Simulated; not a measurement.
Relaxed bulk LiGaO2:

Space group R-3m:H (No. 166). a = 2.913 Å, b = 2.913 Å, c = 14.434 Å, α = 90.00°, β = 90.00°, γ = 120.00°
| atom | site | symmetry | x | y | z |
| --- | --- | --- | --- | --- | --- |
| Li | 3a | -3m | 0.0000 | 0.0000 | 0.0000 |
| Ga | 3b | -3m | 0.6667 | 0.3333 | 0.8333 |
| O | 6c | 3m | 0.3333 | 0.6667 | 0.9085 |

Miller indices refer to the conventional cell of R-3m (No. 166), a = 2.913 Å, b = 2.913 Å, c = 14.434 Å, α = 90.00°, β = 90.00°, γ = 120.00°. The bulk's gap is 4.01 eV.

The (001) slab of 12 planes, 13.1 Å thick with 15 Å of vacuum as cut; outer planes O (top) and Li (bottom).

The calculation used an electronic-structure code, DFT PBEsol, scalar-relativistic, plane waves, PAW. Cutoff 420 eV; k points 9×9×1 on the computed 12-atom cell (Γ-centred); Gaussian smearing, width 0.05 eV; no spin polarisation. A dipole correction removes the field between periodic images along c.

This cut of an insulator is polar or leaves open shells, so the slab is metallic here; real surfaces compensate by reconstruction or adsorbates. The slab's middle planes relax by over 3 % too, so it holds no bulk-like region.

Results for the relaxed slab:

```
Surface energy (mean of both faces)   : 2.83 J/m²
Gap of the slab on the mesh           : none (metal or semimetal)
Work function                         : 9.10 eV (top), 3.58 eV (bottom)
Dipole of the slab along +c, per cell : -0.22 e·Å
```

Relaxation lowers the energy by 0.637 J/m² a face; the largest move is 0.293 Å.

```
plane (bottom to top) atoms spacing to next, bulk (Å) relaxed (Å) change (%)
                    1     Li                      1.320        0.997       -24.5
                    2      O                      1.085        1.238       +14.0
                    3     Ga                      1.085        0.953       -12.2
                    4      O                      1.320        1.722       +30.4
                    5     Li                      1.320        1.016       -23.0
                    6      O                      1.085        1.224       +12.7
                    7     Ga                      1.085        0.956       -12.0
                    8      O                      1.320        1.718       +30.2
                    9     Li                      1.320        1.010       -23.5
                   10      O                      1.085        1.293       +19.2
                   11     Ga                      1.085        0.858       -20.9
                   12      O
```

Spin polarisation was left out, and a magnetic state may lie lower. In some of the runs charge leaks into the vacuum, so their work functions can be off.

Wall times, where recorded: PBEsol cell relaxation (4 atoms), 16 s; PBEsol single point (2 runs, 4 to 12 atoms), 7.4 to 58 s each; PBEsol relaxation (12 atoms), 3.7 min. They ran on one thread (processor not recorded). The times give a sense of scale, and aren't a controlled comparison. The program was a development build.
